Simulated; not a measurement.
# Structure relaxation of Na₂Te

Computed with DFT PBE, scalar-relativistic, plane waves, PAW. Cutoff 420 eV, Γ-centred k mesh, Gaussian smearing, no spin polarisation in the final step.

A relaxed cell is given with its space group left out.

```
CELL_PARAMETERS angstrom
0.00000 3.66585 3.66585
3.66585 0.00000 3.66585
3.66585 3.66585 0.00000
ATOMIC_POSITIONS crystal
Na 0.25000 0.25000 0.25000
Na 0.75000 0.75000 0.75000
Te 0.00000 0.00000 0.00000
```

The zero of energy is the elements' standard structures at the same level; no fitted shifts are applied.

(1) What space group does it have?

(2) How far does it lie from the elements in energy?

(3) Is it a metal?

Results:

(1) Fm-3m (No. 225). Conventional cell: a = 7.332 Å. Na has 4 Te at 3.17 Å and 6 Na at 3.67 Å; Te is coordinated by 8 Na at 3.17 Å.

(2) -0.940 eV/atom.

(3) No, the gap on the 6×6×6 mesh is 2.03 eV.

The final run used a 6×6×6 mesh on its 3-atom cell and 0.02 eV smearing. Spin–orbit coupling is left out.

Cost: 2 runs of about 0.16 core-minutes in all, on Arm Neoverse V1 (shared hosts).